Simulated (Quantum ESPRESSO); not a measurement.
The system is LuSb.

```
Lu Sb
1.0
     0.00000    3.03933    3.03933
     3.03933    0.00000    3.03933
     3.03933    3.03933    0.00000
Lu Sb
1 1
Direct
  0.00000 0.00000 0.00000
  0.50000 0.50000 0.50000
```

The cell is a database's computed one.

- Program: Quantum ESPRESSO 7.5
- Task: single point
- Functional: PBEsol
- Potentials or basis: PseudoDojo 0.4.1 SR PBEsol standard
- Cutoff: 1361 eV
- Density cutoff: 5442 eV
- k mesh: 8 × 8 × 8
- Occupations: fermi-dirac, width 0.05 eV
- Spin: no spin polarisation

On this cell: largest force zero by symmetry; band gap on the k mesh none (metal or under the smearing width).

The same run follows on a disturbed copy (atoms moved at random, drawn with an rms of 0.05 Å):

```
Lu Sb
1.0
     0.00000    3.03933    3.03933
     3.03933    0.00000    3.03933
     3.03933    3.03933    0.00000
Lu Sb
1 1
Cartesian
  0.0007 0.0199 -0.0132
  3.0679 3.0439 3.0157
```

Q: What does the disturbed cell give?

A: The energy (extrapolated to zero smearing) moves by +1.3 meV/atom; largest force 0.159 eV/Å; band gap on the k mesh none (metal or under the smearing width).

Forces in eV/Å, atoms in the order of the input:
```
Lu   0.132 -0.072 -0.050
Sb  -0.132  0.072  0.050
```

Cost: of two timed runs behind this (PBEsol single point; inputs of 2 atoms), the shorter took 32 s of wall time and the longer 4 min, on 2 MPI ranks of Intel Xeon 6975P-C (Granite Rapids). Launch command of the longer: `OMP_NUM_THREADS=1 mpirun -n 2 pw.x -nk 2 -in pw.in > pw.out`. The hosts were shared with other jobs.
